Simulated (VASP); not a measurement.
# Plane-wave cutoff (eV) for one kind of calculation, how far the need varies

VASP 6.6.1, band structure with PBE. Wanted: band energies at the path's corners within 0.02 eV.

For each material the setting was tightened step by step while the others stayed fixed. A value counts as enough if it and every tighter one keep the quantity within half of the tolerance of the tightest run.

| Material | Plane-wave cutoff (eV) |
|---|---|
| Sr (Fm-3m) | 230 |
| Ru (P6_3/mmc) | 240 |
| La (Im-3m) | 250 |
| Mg (P6_3/mmc) | 260 |
| Pt (Im-3m) | 370 |
| Zr (Im-3m) | 370 |
| Ga (I4/mmm) | 370 |
| Ti (Im-3m) | 440 |

Cost: 8 timed runs behind this took 5.4 to 75 min of wall time each (median 12 min), on 1 to 8 MPI ranks of various AMD EPYC and Intel Xeon processors. The hosts were shared with other jobs, which can slow a run.
